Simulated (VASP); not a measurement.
# BaO (P6_3/mmc) in VASP: electric field gradients with PBEsol

Aim: the electric field gradients of BaO with PBEsol.

All numbers are computed with VASP 6.6.1; they aren't measurements. Logs are shortened: lines on timing, memory, paths and dates and some standing lists are left out, and cuts for length are marked.

**1. Starting point**

It takes space group P6_3/mmc (No. 194, hexagonal). Conventional cell: a = 3.746 Å, b = 3.746 Å, c = 6.538 Å, α = 90.00°, β = 90.00°, γ = 120.00°. Ba (site symmetry -6m2) is surrounded by 6 O at 2.71 Å. O (site symmetry -3m) is surrounded by 6 Ba at 2.71 Å.

The cell comes from a database or a generator and needn't be the stable form of this composition.

**2. Electric field gradients, PBEsol**

Contents of INCAR:

```
SYSTEM = BaO
PREC = Accurate
ENCUT = 520
EDIFF = 1E-8
ISMEAR = 0
SIGMA = 0.01
LREAL = .False.
LASPH = .True.
NELM = 100
ALGO = Normal
ISIF = 2
LWAVE = .False.
LCHARG = .False.
GGA = PS
LEFG = .True.
NBANDS = 24
```

Contents of KPOINTS:

```
regular mesh
0
Gamma
  9 9 4
  0 0 0
```

Contents of POSCAR:

```
BaO
1.0
    3.7464495585      0.0000000000      0.0000000000
   -1.8732247792      3.2445204916      0.0000000000
    0.0000000000      0.0000000000      6.5381599072
Ba O
2 2
Direct
    0.3333333333      0.6666666667      0.2500000000
    0.6666666667      0.3333333333      0.7500000000
    0.0000000000      0.0000000000      0.5000000000
    0.0000000000      0.0000000000      0.0000000000
```

Potentials or basis: VASP PAW PBE potentials, release 64 (Ba_sv, O).

Launch:

```
cat potpaw_PBE.64/Ba_sv/POTCAR potpaw_PBE.64/O/POTCAR > POTCAR
mpirun -np 1 vasp_std > vasp.out
```

OUTCAR:

```text
SYSTEM = BaO
   PREC = Accurate
   ENCUT = 520
   EDIFF = 1E-8
   ISMEAR = 0
   LREAL = .False.
   LASPH = .True.
   NELM = 100
   ISIF = 2
   GGA = PS

 ion  position               nearest neighbor table
   1  0.333  0.667  0.250-   3 2.71   4 2.71   3 2.71   4 2.71   3 2.71   4 2.71   2 3.92   2 3.92
                             2 3.92   2 3.92   2 3.92   2 3.92
   2  0.667  0.333  0.750-   3 2.71   4 2.71   3 2.71   4 2.71   3 2.71   4 2.71   1 3.92   1 3.92
                             1 3.92   1 3.92   1 3.92   1 3.92
   3  0.000  0.000  0.500-   1 2.71   2 2.71   1 2.71   2 2.71   2 2.71   1 2.71
   4  0.000  0.000  0.000-   1 2.71   2 2.71   1 2.71   2 2.71   2 2.71   1 2.71

  LATTYP: Found a hexagonal cell.
 ALAT       =     3.7464495585
 C/A-ratio  =     1.7451616004

  Lattice vectors:

 A1 = (   3.7464495585,   0.0000000000,   0.0000000000)
 A2 = (  -1.8732247792,   3.2445204916,   0.0000000000)
 A3 = (   0.0000000000,   0.0000000000,   6.5381599072)

Analysis of symmetry for initial positions (statically):
=====================================================================
 Subroutine PRICEL returns:
 Original cell was already a primitive cell.

 Routine SETGRP: Setting up the symmetry group for a
 hexagonal supercell.

 Subroutine GETGRP returns: Found 24 space group operations
 (whereof 12 operations were pure point group operations)
 out of a pool of 24 trial point group operations.

The static configuration has the point symmetry D_3d.
 The point group associated with its full space group is D_6h.

Analysis of symmetry for dynamics (positions and initial velocities):
=====================================================================
 Subroutine PRICEL returns:
 Original cell was already a primitive cell.

 Routine SETGRP: Setting up the symmetry group for a
 hexagonal supercell.

 Subroutine GETGRP returns: Found 24 space group operations
 (whereof 12 operations were pure point group operations)
 out of a pool of 24 trial point group operations.

The dynamic configuration has the point symmetry D_3d.
 The point group associated with its full space group is D_6h.

 Subroutine INISYM returns: Found 24 space group operations
 (whereof 12 operations are pure point group operations),
 and found     1 'primitive' translations

----------------------------------------------------------------------------------------

[... 147 lines left out ...]

 val. band max:        2.1388211813   @ k =   0.0000   0.0000   0.0000
 cond. band min:       4.4853162812   @ k =   0.4444  -0.0000   0.0000
 fundamental gap:      2.3464950999
 Fermi energy:         2.2598246415

 k-point     1 :       0.0000    0.0000    0.0000
  band No.  band energies     occupation
      1     -23.7532      2.00000
      2     -23.4704      2.00000
      3     -13.8492      2.00000
      4     -12.9459      2.00000
      5      -8.1675      2.00000
      6      -8.1161      2.00000
[... 637 lines left out ...]
     23      11.1575      0.00000
     24      11.1886      0.00000

 [... further k-points ...]

------------------------ aborting loop because EDIFF is reached ----------------------------------------

  FORCE on cell =-STRESS in cart. coord.  units (eV):
  Direction    XX          YY          ZZ          XY          YZ          ZX
  --------------------------------------------------------------------------------------
  -------------------------------------------------------------------------------------
  Total        1.0726588      1.0726588      1.0241315      0.0000000      0.0000000      0.0000000
  in kB       21.6245086     21.6245086     20.6462105      0.0000000      0.0000000      0.0000000
  external PRESSURE =      21.2984092 kB  Pullay stress =       0.0000000 kB

 VOLUME and BASIS-vectors are now :
 -----------------------------------------------------------------------------
  energy-cutoff  :      520.00
  volume of cell :       79.47
      direct lattice vectors                 reciprocal lattice vectors
     3.746449559  0.000000000  0.000000000     0.266919382  0.154105977  0.000000000
    -1.873224779  3.244520492  0.000000000     0.000000000  0.308211954  0.000000000
     0.000000000  0.000000000  6.538159907     0.000000000  0.000000000  0.152948232

 POSITION                                       TOTAL-FORCE (eV/Angst)
 -----------------------------------------------------------------------------------
     -0.00000      2.16301      1.63454         0.000000      0.000000      0.000000
      1.87322      1.08151      4.90362        -0.000000      0.000000      0.000000
      0.00000      0.00000      3.26908         0.000000      0.000000      0.000000
      0.00000      0.00000      0.00000         0.000000      0.000000      0.000000
 -----------------------------------------------------------------------------------
    total drift:                                0.000000     -0.000000      0.000000

  FREE ENERGIE OF THE ION-ELECTRON SYSTEM (eV)
  ---------------------------------------------------
  free  energy   TOTEN  =       -24.7498847556 eV

  energy  without entropy=      -24.7498847556  energy(sigma->0) =      -24.74988476

 Electric field gradients (V/A^2)
---------------------------------------------------------------------
 ion       V_xx      V_yy      V_zz      V_xy      V_xz      V_yz
---------------------------------------------------------------------
   1      67.242    67.242  -134.484    -0.000     0.000    -0.000
   2      67.242    67.242  -134.484    -0.000    -0.000     0.000
   3      -1.112    -1.115     2.227    -0.003    -0.000     0.000
   4      -1.112    -1.115     2.227    -0.003     0.000    -0.000
---------------------------------------------------------------------

 Electric field gradients after diagonalization (V/A^2)
 (convention: |V_zz| > |V_xx| > |V_yy|)
----------------------------------------------------------------------
 ion       V_xx      V_yy      V_zz     asymmetry (V_yy - V_xx)/ V_zz
----------------------------------------------------------------------
   1      67.242    67.242  -134.484       0.000
   2      67.242    67.242  -134.484       0.000
   3      -1.117    -1.111     2.227       0.003
   4      -1.117    -1.111     2.227       0.003
----------------------------------------------------------------------

           NMR quadrupolar parameters

 Cq : quadrupolar parameter    Cq=e*Q*V_zz/h
 eta: asymmetry parameters     (V_yy - V_xx)/ V_zz
 Q  : nuclear electric quadrupole moment in mb (millibarn)
----------------------------------------------------------------------
 ion       Cq(MHz)       eta       Q (mb)
----------------------------------------------------------------------
   1      -0.325       0.000       1.000
   2      -0.325       0.000       1.000
   3       0.005       0.003       1.000
   4       0.005       0.003       1.000
----------------------------------------------------------------------
```

OSZICAR:

```text
N       E                     dE             d eps       ncg     rms          rms(c)
DAV:   1     0.189250715689E+03    0.18925E+03   -0.15279E+04  1728   0.123E+03
DAV:   2    -0.192122596865E+02   -0.20846E+03   -0.19318E+03  2712   0.248E+02
DAV:   3    -0.293810438771E+02   -0.10169E+02   -0.10064E+02  2264   0.562E+01
DAV:   4    -0.295658794491E+02   -0.18484E+00   -0.18477E+00  2408   0.663E+00
DAV:   5    -0.295676036622E+02   -0.17242E-02   -0.17240E-02  2248   0.572E-01    0.133E+01
DAV:   6    -0.251469521960E+02    0.44207E+01   -0.21223E+01  1824   0.266E+01    0.951E+00
DAV:   7    -0.248321256284E+02    0.31483E+00   -0.20259E+00  2184   0.803E+00    0.370E+00
DAV:   8    -0.247474625362E+02    0.84663E-01   -0.22753E-01  1920   0.331E+00    0.133E+00
DAV:   9    -0.247484601401E+02   -0.99760E-03   -0.25777E-02  2688   0.985E-01    0.318E-01
DAV:  10    -0.247500639558E+02   -0.16038E-02   -0.35262E-03  1936   0.417E-01    0.882E-02
DAV:  11    -0.247498719396E+02    0.19202E-03   -0.60942E-04  2232   0.167E-01    0.193E-02
DAV:  12    -0.247498803872E+02   -0.84476E-05   -0.63932E-05  1896   0.484E-02    0.651E-03
DAV:  13    -0.247498847320E+02   -0.43448E-05   -0.92977E-06  2376   0.160E-02    0.806E-03
DAV:  14    -0.247498847198E+02    0.12212E-07   -0.61189E-07  2152   0.516E-03    0.277E-03
DAV:  15    -0.247498847493E+02   -0.29522E-07   -0.88482E-08  2120   0.182E-03    0.285E-04
DAV:  16    -0.247498847556E+02   -0.62523E-08   -0.43537E-09  1336   0.403E-04
   1 F= -.24749885E+02 E0= -.24749885E+02  d E =-.448940E-68
```

stdout:

```text
POSCAR found type information on POSCAR BaO
 POSCAR found :  2 types and       4 ions
 scaLAPACK will be used
 -----------------------------------------------------------------------------
|                                                                             |
|                                                                             |
|     You enforced a specific xc type in the INCAR file but a different       |
|     I HOPE YOU KNOW WHAT YOU ARE DOING!                                     |
|                                                                             |
 -----------------------------------------------------------------------------

 LDA part: xc-table for (Slater+PW92), standard interpolation
 POSCAR, INCAR and KPOINTS ok, starting setup
 FFT: planning ... GRIDC
 FFT: planning ... GRID_SOFT
 FFT: planning ... GRID
 WAVECAR not read
 entering main loop
ion   1

ion   2

ion   3

ion   4
```

Wall time 30 s (1 thread of Intel Xeon 6975P-C (Granite Rapids), shared host); peak memory 0.22 GiB.

What came out:

| Quantity | Value |
| --- | --- |
| Free energy | -24.7499 eV |
| Pressure | 2.1 GPa |
| Band gap on the k mesh | 2.35 eV, indirect (least direct gap 2.39 eV) |

Electric field gradients, principal values (V/Å²):
```tsv
atom	Vxx	Vyy	Vzz
1 Ba	67.242	67.242	-134.484
2 Ba	67.242	67.242	-134.484
3 O	-1.111	-1.117	2.227
4 O	-1.111	-1.117	2.227
```

Caveat: the PAW data sets were made with another functional, which shifts forces and pressure a little; spin-orbit coupling is left out, which moves the levels of the heavy elements; an odd mesh through Γ misses points on the zone boundary, where band edges often lie.
